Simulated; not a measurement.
**A point defect in WSe₂**

All numbers below come from DFT PBE+D3(BJ), scalar-relativistic, plane waves, PAW. Settings: 420 eV cutoff, 2×2×2 k-mesh, shifted by half a step, Gaussian smearing of 0.01 eV, collinear spin in charge 0 alone.

Host crystal, relaxed:

```
W Se
1.0
     3.27901    0.00000    0.00000
    -1.63951    2.83971    0.00000
     0.00000    0.00000    7.00562
W Se
1 2
Direct
  0.00000 0.00000 0.00000
  0.33333 0.66667 0.24056
  0.33333 0.66667 0.75944
```

Supercell of 36 atoms, rows in host cell vectors: 0 2 1; -2 -2 1; 2 0 1. Atoms relax at the host's cell from a start displaced at random by 0.06 Å near the defect, so other minima may exist. The cell is small, so energies carry finite-size errors of tenths of an eV. The host's Kohn–Sham gap is 1.25 eV. Atoms are taken from and returned to the elements' standard states. Charged cells are corrected for image charges with the computed static dielectric tensor (mean 11.2) and aligned with the host's potential at far atoms (alignment terms reach 0.07 eV; the program doubts the alignment in some charges, where it is up to 0.07 eV). No band-filling term is added, and the Fermi level counts from the host's valence band top.

Spin-orbit coupling is left out, which matters for the bands and energies of heavy elements. Starting moments were lost in some runs.

The defect is an interstitial at (0.000, 0.000, 0.500) of the host cell.

```tsv
charge	E_f at the valence band top (eV)	over the neutral state (eV)	moment (μB)	largest move (Å)	atoms near the site
+1	-1.56	-1.04	0.00	0.03	6 Se at 2.65 Å
0	-0.52	0.00	0.00	0.03	6 Se at 2.64 Å
```

Among the charges computed the stable one is +1 at the valence band top, changing to 0 at 1.04 eV. In charge 0 the cell has partly filled bands: a level of the defect may be part filled, the carrier may sit in the host's bands, or levels may cross between the k points, so transitions that involve it are doubtful. Other sites of the defect weren't tried.

Task: Which element is it? Judge by the nearest distance in charge 0 and covalent radii.
A. Li
B. N
C. Ca
D. Ba
E. O

Result: A. The nearest neighbour is Se at 2.64 Å, and the summed covalent radii with Se are 3.35 Å for Ba, 2.96 Å for Ca, 2.48 Å for Li, 1.91 Å for N, 1.86 Å for O, so Li fits best. Bonds can miss such sums by a tenth of an ångström or more.

This form isn't the usual stable structure of the compound.

Wall time of the runs, where recorded: PBE+D3(BJ) single point (36 atoms), 14 s on 4 threads of Intel Xeon 6975P-C (Granite Rapids); PBE+D3(BJ) relaxation (2 runs, 37 atoms), 5.1 to 16 min each on 4 threads of Arm Neoverse V1. Launch command: `dft run input.yaml --threads 4 --pin off --max-ram 10240MiB --backend cpu --events-out ev --progress --plain --runs-dir out`. Each time covers all that its run computed. The machines were shared with other jobs. The program was a development build.
